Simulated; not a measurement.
Space group R-3m:H (No. 166). a = 3.845 Å, b = 3.845 Å, c = 15.840 Å, α = 90.00°, β = 90.00°, γ = 120.00°
```json
{"atom": "Ca", "site": "3a", "symmetry": "-3m", "x": "0.0000", "y": "0.0000", "z": "0.0000"}
{"atom": "Si", "site": "6c", "symmetry": "3m", "x": "0.0000", "y": "0.0000", "z": "0.8026"}
```

Equation of state of this CaSi$_{2}$ structure (not necessarily the ground state), with shape and atoms relaxed at each volume where symmetry leaves them free. It has no gap at any of these volumes. All numbers below come from an electronic-structure code, DFT PBE, scalar-relativistic, plane waves, PAW.

Cutoff 420 eV; k points 12×12×12 on the computed 3-atom cell (Γ-centred); Gaussian smearing, width 0.10 eV; no spin polarisation.

| V (Å³/atom) | E − E(largest V) (meV/atom) | P (GPa) |
| --- | --- | --- |
| 19.829 | 39.42 | 10.16 |
| 20.505 | 3.36 | 7.00 |
| 21.181 | -20.33 | 4.29 |
| 21.857 | -33.42 | 1.97 |
| 22.533 | -37.38 | -0.03 |
| 23.209 | -33.52 | -1.75 |
| 23.885 | -22.93 | -3.23 |
| 24.787 | 0.00 | -4.87 |

**Question.** Fit a third-order Birch–Murnaghan equation to E(V).

**Answer.** V0 = 22.52 Å³/atom, B0 = 62 GPa, B0' = 4.0.

Wall-clock times with 3 atoms in the input, where recorded: PBE fixed-volume relaxation (7 runs), 36 to 45 s each; PBE cell relaxation, 45 s. They ran on one thread of Arm Neoverse V1. Each time covers all that its run computed. The hosts were shared with other jobs. The program was a development build.
